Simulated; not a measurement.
# Calculated with an electronic-structure code: LaGe, settings compared

The command:

```bash
dft run input.yaml --threads 1 --pin off --max-ram 2560MiB --backend cpu --events-out ev --progress --plain --runs-dir out
```

Input:

```yaml
crystal:
  lattice:
    - [4.520656, 0.0, 0.0]
    - [2.260328, -6.82511, 0.0]
    - [0.0, 0.0, -6.688271]
  atoms:
    - { symbol: Ge, position: [0.40206, 0.19588, 0.44428] }
    - { symbol: Ge, position: [0.59794, 0.80412, 0.94428] }
    - { symbol: Ge, position: [0.59794, 0.80412, 0.55572] }
    - { symbol: Ge, position: [0.40206, 0.19588, 0.05572] }
    - { symbol: La, position: [0.04827, 0.90346, 0.25] }
    - { symbol: La, position: [0.95173, 0.09654, 0.75] }
    - { symbol: La, position: [0.22565, 0.5487, 0.75] }
    - { symbol: La, position: [0.77435, 0.4513, 0.25] }
  symmetry: { tolerance: 0.0003 }
kpoints:
  mp_grid: { grid: [4, 4, 3], shift: [0, 0, 0] }
magnetization:
  spin_polarized: false
scf:
  occupations: { method: fermi_dirac }
hamiltonian:
  pseudopotentials: { kind: paw }
  xc: r2scan
basis:
  ecutwfc: 500
output:
  forces: true
  stress: true
  eigenvalues: true
relax:
  max_steps: 40
  cell: {}
```

Origin of the cell: a database entry, scaled a little.

The smearing width isn't typed, so it takes its default of 0.1 eV.

Output of this run (shortened):

```
SCF iter   1: F=—  HF=-42277.618267 eV  Δρ=9.04e-3  dr2=3.27e-1  dr2_τ=2.33e-2
SCF iter   2: F=—  HF=-42277.866621 eV  Δρ=5.11e-3  dr2=1.26e-1  dr2_τ=1.24e-3
SCF iter   3: F=—  HF=-42277.844588 eV  Δρ=2.04e-3  dr2=1.58e-2  dr2_τ=4.15e-4
SCF iter   4: F=—  HF=-42277.842285 eV  Δρ=6.26e-4  dr2=9.13e-4  dr2_τ=3.73e-5
SCF iter   5: F=—  HF=-42277.842574 eV  Δρ=2.78e-4  dr2=3.33e-4  dr2_τ=2.71e-6
SCF iter   6: F=—  HF=-42277.842646 eV  Δρ=7.36e-5  dr2=2.54e-5  dr2_τ=1.78e-7
SCF iter   7: F=—  HF=-42277.842537 eV  Δρ=2.76e-5  dr2=4.36e-6  dr2_τ=1.62e-8
SCF iter   8: F=—  HF=-42277.842536 eV  Δρ=9.15e-6  dr2=3.87e-7  dr2_τ=1.03e-9
SCF iter   9: F=-42277.842536 eV  HF=-42277.842536 eV  Δρ=2.00e-6  dr2=1.67e-8  dr2_τ=9.24e-11
relax step   1: F+E_penalty+E_count = -42277.842536 eV  Δ(F+E_penalty+E_count) = +0.000e0 eV  max|allowed force component| = 6.573e-2 eV/Å  Δτ_max = 0.0000 Å  P = +3.146 GPa  Ω = 206.360 Å³ […]
relax step   2: F+E_penalty+E_count = -42277.827316 eV  Δ(F+E_penalty+E_count) = +1.522e-2 eV  max|allowed force component| = 1.809e-1 eV/Å  Δτ_max = 0.0335 Å  P = -2.602 GPa  Ω = 224.086 Å³ […]
relax step   3: F+E_penalty+E_count = -42277.927387 eV  Δ(F+E_penalty+E_count) = -8.485e-2 eV  max|allowed force component| = 2.089e-2 eV/Å  Δτ_max = 0.0103 Å  P = +0.099 GPa  Ω = 214.986 Å³ […]
relax step   4: F+E_penalty+E_count = -42277.927729 eV  Δ(F+E_penalty+E_count) = -3.420e-4 eV  max|allowed force component| = 1.397e-2 eV/Å  Δτ_max = 0.0022 Å  P = +0.004 GPa  Ω = 215.311 Å³ […]
relax step   5: F+E_penalty+E_count = -42277.927872 eV  Δ(F+E_penalty+E_count) = -1.435e-4 eV  max|allowed force component| = 3.237e-3 eV/Å  Δτ_max = 0.0045 Å  P = -0.002 GPa  Ω = 215.387 Å³ […]
relax step   6: F+E_penalty+E_count = -42277.930470 eV  Δ(F+E_penalty+E_count) = -2.598e-3 eV  max|allowed force component| = 3.295e-3 eV/Å  Δτ_max = 0.0000 Å  P = +0.001 GPa  Ω = 215.387 Å³  stress off target by 1.46e-2 GPa […]
SCF 6 converged in 7 iterations: F = -42277.930470 eV  dr2 = 1.44e-11
basis re-selected at this cell: Δ(F+E_penalty+E_count) = -2.598e-3 eV, ΔP = +0.003 GPa vs the last step (what re-selecting the basis moved, of the pressure what is left beyond the Pulay corre […]
SCF converged after 7 iterations
Free energy (F): -42277.930470 eV
Harris-Foulkes:  -42277.930470 eV  (|F-HF|=2.18e-11)
Internal energy: -42277.752666 eV  (E = F + TS)
E sigma→0 (E₀):  -42277.841568 eV
Entropy (-TS):   -0.177805 eV (-22.226 meV/atom)
Fermi energy:    11.442817 eV
--- Per-component energies (eV) ---
  E_band       = -629.843037
  E_kinetic    = 1214.806149
  E_local      = -11423.640435  (includes V_loc(G=0)·N_el)
  E_nonlocal   = 2050.081472
  E_hartree    = 4972.260262
  E_xc         = -807.918228
  E_vxc        = -916.523018  (∫ρ·V_xc dr)
  E_paw        = -29882.733870  (= ΣΔE_a)
  E_vpaw       = -1546.821261  (= ΣTr[D̂ρ^β])
  E_aug_tail   = 0.000073  (compensation charges beyond the density's cutoff)
  E_vtau       = 47.733466  (kinetic-family band-sum trace: ∫τ·v_τ [+ j·A + Jᵃ·Aᵃ] dr)
  E_ewald      = -8396.539076
  E_core_change = -4.069013  (= ΣΔE_core)
  E_smearing   = -0.177805  (= −TS)
  Σ components = -42277.930470   (vs F -42277.930470, Δ=0.00e0)
--- Forces (eV/Å), atoms counted from 1 ---
  atom   1  Ge    -0.000000     0.000273     0.003295
  atom   2  Ge    -0.000000    -0.000273     0.003295
  atom   3  Ge     0.000000    -0.000273    -0.003295
  atom   4  Ge     0.000000     0.000273    -0.003295
  atom   5  La    -0.000000    -0.000500    -0.000000
  atom   6  La     0.000000     0.000500     0.000000
  atom   7  La    -0.000000     0.000928    -0.000000
  atom   8  La     0.000000    -0.000928     0.000000
  max |Σ_I F_I| component: 1.30e-18 eV/Å
--- Stress (GPa, compression-positive) ---
       -0.000818      -0.000000      -0.000000
       -0.000000       0.014594      -0.000000
       -0.000000      -0.000000      -0.010668
  P = ⅓ Tr σ = 0.0010 GPa (0.010 kbar)
--- Relaxed structure (5 steps of the walk, 4 accepted, 1 SCFs on fresh bases) ---
  F+E_penalty+E_count = -42277.930470 eV   max|allowed force component| = 3.295e-3 eV/Å   (the final SCF, on the basis selected at the relaxed cell)
  cell:  # Å, volume = 215.3875 Å³
    - [4.591153, 0.0, 0.0]
    - [2.295576, -6.912330, 0.0]
    - [0.0, 0.0, -6.786943]
  atoms:
    - { symbol: Ge, position: [0.401295, 0.197409, 0.443035] }
    - { symbol: Ge, position: [0.598705, 0.802591, 0.943035] }
    - { symbol: Ge, position: [0.598705, 0.802591, 0.556965] }
    - { symbol: Ge, position: [0.401295, 0.197409, 0.056965] }
    - { symbol: La, position: [0.047404, 0.905191, 0.250000] }
    - { symbol: La, position: [0.952596, 0.094809, 0.750000] }
    - { symbol: La, position: [0.225538, 0.548924, 0.750000] }
    - { symbol: La, position: [0.774462, 0.451076, 0.250000] }
```

The same input was run again with these changes:

1. `basis.ecutwfc` 500 → "200 eV"
2. `crystal.symmetry` { tolerance: 0.0003 } → { detect: false }; `scf.occupations.method` fermi_dirac → tetrahedron_uncorrected
3. `kpoints.mp_grid.shift` [0, 0, 0] → [0.5, 0.5, 0.5]; `hamiltonian.dispersion` default → d3bjatm
4. `scf.n_extra_bands` default → 0; `scf.occupations` { method: fermi_dirac } → { method: fermi_dirac, width: 0.3 }; `scf.max_iter` default → 60

```tsv
run	end	SCF iterations	volume (Å³/atom)	max force component (eV/Å)	gap on mesh (eV)	moment (μB)	ΔE(σ→0) (meV/atom)
base	converged	48	26.92	0.003	none	–	0
1	relaxation steps ran out	264	–	–	–	–	–
2	converged	43	26.93	0.005	none	–	9.07
3	converged	46	26.61	0.009	none	–	–
4	input refused	0	–	–	–	–	–
```

Energies are compared only where functional, datasets, charge and starting cell are the same.

Caveats of the base run: no spin-orbit coupling, though heavy elements are present; the k mesh is coarse if the cell is a metal; the relaxation held the start's symmetry, so the end may be a saddle point.

Run 2: forces and stress under tetrahedra may miss the slope of the energy; the displaced walk ended near the symmetry of the start; the program displaced the start to leave a saddle point.
Run 3: the k mesh keeps only part of the crystal's symmetry.

Time of the base run: 2.1 min on 1 thread of Intel(R) Xeon(R) Platinum 8488C (Sapphire Rapids) (shared host), peak memory 1.1 GiB, from the program's own first density.
